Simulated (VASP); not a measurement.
Crystal: MnAu.

```
Au Mn
1.0
     3.18872    0.00000    0.00000
     0.00000    3.18872    0.00000
     0.00000    0.00000    3.30986
Au Mn
1 1
Cartesian
  0.0000 0.0000 0.0000
  1.5944 1.5944 1.6549
```

The cell comes from a database or a generator and needn't be the stable form of this composition.

| Quantity | Value |
| --- | --- |
| Program | VASP 6.6.1 |
| Task | single point |
| Functional | PBE |
| Potentials or basis | VASP PAW PBE potentials, release 64 (Au, Mn_pv) |
| Cutoff | 520 eV |
| k mesh | 8 × 8 × 8 |
| Occupations | fermi-dirac, width 0.05 eV |
| Spin | collinear spin, ferromagnetic start |
| Starting moments | [0.0, 4.0] μB |

On this cell: pressure -1.5 GPa; largest force under 0.003 eV/Å; net moment 4.11 μB per cell; site moments Au +0.05; Mn +3.91 μB; band gap on the k mesh none (metal or under the smearing width).

The same run follows on a disturbed copy (atoms moved at random, drawn with an rms of 0.05 Å):

```xyz
2
Lattice="3.1887 0.0000 0.0000 0.0000 3.1887 0.0000 0.0000 0.0000 3.3099" Properties=species:S:1:pos:R:3 pbc="T T T"
Au   -0.0587   -0.0205    0.0332
Mn    1.5909    1.5994    1.6663
```

What changes?

The energy (extrapolated to zero smearing) moves by +3.9 meV/atom; pressure -1.3 GPa; largest force 0.241 eV/Å; net moment 4.11 μB per cell; site moments Au +0.05; Mn +3.91 μB; band gap on the k mesh none (metal or under the smearing width).

Forces in eV/Å, atoms in the order of the input:
```
Au   0.203  0.095 -0.088
Mn  -0.203 -0.095  0.088
```

Stress tensor (GPa, compression positive):
```
-1.14  0.10 -0.10
 0.10 -1.06 -0.04
-0.10 -0.04 -1.72
```

Timing: of two timed runs behind this (PBE single point; inputs of 2 atoms), the shorter took 70 s of wall time and the longer 3.7 min, on one MPI rank of Intel Xeon Platinum 8488C (Sapphire Rapids). Launch command: `mpirun -np 1 vasp_std > vasp.out`. The hosts were shared, so the times are rough.
